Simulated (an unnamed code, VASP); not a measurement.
## CaF2 (Fluorite) in VASP and in the unnamed code

```xyz
3
Lattice="0.0000 2.7552 2.7552 2.7552 0.0000 2.7552 2.7552 2.7552 0.0000" Properties=species:S:1:pos:R:3 pbc="T T T"
Ca    0.0000    0.0000    0.0000
F     1.3776    1.3776    1.3776
F     4.1328    4.1328    4.1328
```

Alike in both runs: functional PBE; k mesh 8 × 8 × 8; occupations gaussian, width 0.02 eV; no spin polarisation.

The unnamed code relaxed the structure, and its values are those at the end. VASP's run is a single point on that final structure, the one shown.

|  | VASP | unnamed code |
| --- | --- | --- |
| version | VASP 6.6.1 | unnamed code |
| potentials or method | VASP PAW PBE potentials, release 64 (Ca_sv, F) | scalar-relativistic, plane waves, PAW |
| plane-wave cutoff (eV) | 520 | 420 |
| valence electrons in the cell | 24 | 24 |

```tsv
	VASP	unnamed code	unnamed code less VASP
gap on the k mesh at the Fermi level (eV)	7.12	7.14	+0.021
least direct gap on the mesh (eV)	7.37	7.40	+0.022
pressure (GPa)	0.3	0.0	-0.30
```

With one functional, cell and mesh, what is left measures potentials, basis and numerics.

A k mesh can miss the band edges. PBE gaps usually lie below the measured ones, often by a third to a half.

How long it took:

|  | VASP | unnamed code |
| --- | --- | --- |
| wall time | not given | 7 s |
| run on | 1 core | 1 thread |
| processor | Intel Xeon Platinum 8488C (Sapphire Rapids) | Intel Xeon Platinum 8375C (Ice Lake) |
| launch command | `mpirun -np 1 vasp_std > vasp.out` | `dft run input.yaml --threads 1 --pin off --max-ram 2560MiB --backend cpu --events-out ev --progress --plain --runs-dir out` |

Each time is that of a single run on a shared host, so it is rough. The unnamed code's time covers its whole relaxation, of 6 steps. The unnamed code was a development build.
